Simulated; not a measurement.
# AlGaN$_{2}$: from supercell energies to defect levels (H interstitial)

These are results of DFT PBE, scalar-relativistic, plane waves, PAW, not measurements. Run with 420 eV cutoff, 2×2×2 k-mesh, Gaussian smearing of 0.01 eV, collinear spin in charge 0 alone.

Host crystal, relaxed:

```
CELL_PARAMETERS angstrom
3.17222 0.00000 0.00000
-1.58611 2.74722 0.00000
0.00000 0.00000 5.14278
ATOMIC_POSITIONS crystal
Al 0.00000 0.00000 0.99930
Ga 0.66667 0.33333 0.49727
N 0.66667 0.33333 0.11166
N 0.00000 0.00000 0.62817
```

The H interstitial was set at (0.312, 0.625, 0.292) of the host cell, in a supercell of 12 sites (134 Å³), relaxed at fixed cell in each charge q. In charge +1 some atom moved by up to 0.8 Å, so the relaxed defect can differ in kind from the start: near the site, 2 N at 2.00 Å, 2 Ga at 2.07 Å, 1 N at 2.15 Å, 1 Ga at 2.21 Å, 1 Al at 2.28 Å became 2 N at 1.47 Å, 1 Al at 1.73 Å (charge +1). The host's Kohn–Sham gap is 2.69 eV and its static dielectric constant 9.7 (mean). For each charge: the supercell's free energy over the neutral one with q electrons exchanged at the valence band top, F(q) − F(0) + qE_v; the image-charge term; and the term that aligns the potential far from the defect with the host's.

```tsv
q	F(q) − F(0) + qE_v (eV)	image charge (eV)	alignment (eV)
+1	-2.309	0.414	0.197
0	0.000	0.000	0.000
-1	1.502	0.414	-0.014
```

Task: Add the terms and find the levels between neighbouring charges, ε(q/q′) = [A(q′) − A(q)]/(q − q′), with and without the two corrections.

Result: A(q): -1.698 eV for +1, 0.000 eV for 0, 1.902 eV for -1.
```
 level corrected (eV over E_v) uncorrected (eV)
(+1/0)                     1.70              2.31
(0/-1)                     1.90              1.50
```

As a check, a point charge in a simple cubic cell of this volume has q²αe²/(2εL) = 0.411 q² eV (e² = 14.40 eV Å, α = 2.837, L = 5.12 Å); the shape of the real cell and the anisotropy of ε can change it somewhat. The term grows as q², so it pushes donor levels down and acceptor levels up. The program doubts the alignment for q = +1, -1, so levels beside it are uncertain by about that term.

Task: Which of these charges is lowest with the Fermi level at the valence band top, at mid-gap and at the conduction band bottom?

Result: The line A(q) + qE_F that lies lowest gives the charge: +1 at E_F = 0.00 eV, +1 at E_F = 1.34 eV, -1 at E_F = 2.69 eV. Charges beyond those computed could lie lower near the band edges.

Task: The neutral defect forms at 2.89 eV with atoms taken from and returned to the elements. What are the formation energies at those three Fermi levels, and what share of sites would hold the defect at 1200 K with E_F at mid-gap, if the host still stood at that temperature?

Result: E_f = E_f(0) + A(q) + qE_F = 1.19, 2.53, 2.10 eV. In the dilute limit the share is exp(−E_f/k_BT) = exp(−2.532/0.1034) = 2.3×10⁻¹¹, leaving out degeneracy and vibrational entropy. This is the H-rich limit; a poorer supply of H, or a competing compound of it, raises E_f. The small cell and the narrow Kohn–Sham gap leave errors of tenths of an eV or more, which change the share by orders of magnitude.

Cost: 4 runs of about 1.3 core-minutes in all, on Intel Xeon (Ice Lake) (shared hosts).